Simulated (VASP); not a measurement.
HfBe2:

```
Hf Be
1.0
     3.77950    0.00000    0.00000
    -1.88975    3.27314    0.00000
     0.00000    0.00000    3.16996
Hf Be
1 2
Cartesian
  0.0000 0.0000 0.0000
  0.0000 2.1821 1.5850
  1.8898 1.0910 1.5850
```

The cell comes from a database or a generator and needn't be the stable form of this composition.

```yaml
Program: VASP 6.6.1
Task: relaxation of cell and atoms
Functional: PBE
Dispersion: D3(BJ)
Potentials_or_basis: VASP PAW PBE potentials, release 64 (Hf_pv, Be)
Cutoff: 600 eV
k_mesh: 6 × 6 × 6
Occupations: gaussian, width 0.1 eV
Spin: no spin polarisation
```

At the start: pressure -4.3 GPa; volume 13.07 Å³/atom.

Question: How do energy, volume and symmetry change on relaxing?

Answer: Over 3 steps the energy falls by 6.0 meV/atom and the volume is 12.64 Å³/atom (-3.3 %); space group P6/mmm (No. 191, to 0.05 Å).

The path:
```tsv
step	energy change (eV)	largest force (eV/Å)	pressure (GPa)	volume (Å³)
1	0.0000	0.0000	-4.25	39.22
2	-0.0132	0.0000	2.50	37.28
3	-0.0181	0.0000	0.06	37.92
```

Final structure:
```yaml
crystal:
  lattice:
    - [3.74233, 0.00000, 0.00000]
    - [-1.87116, 3.24095, 0.00000]
    - [0.00000, 0.00000, 3.12680]
  atoms:
    - { symbol: Hf, position: [0.00000, 0.00000, 0.00000] }
    - { symbol: Be, position: [0.33333, 0.66667, 0.50000] }
    - { symbol: Be, position: [0.66667, 0.33333, 0.50000] }
```

Caveat: pairwise dispersion overbinds metals, which lowers pressure and volume.

Run time: the PBE+D3(BJ) cell relaxation behind this (3 atoms in its input) took 30 s of wall time on one MPI rank of Intel Xeon Platinum 8488C (Sapphire Rapids). Launch command: `mpirun -np 1 vasp_std > vasp.out`. The host was shared with other jobs.
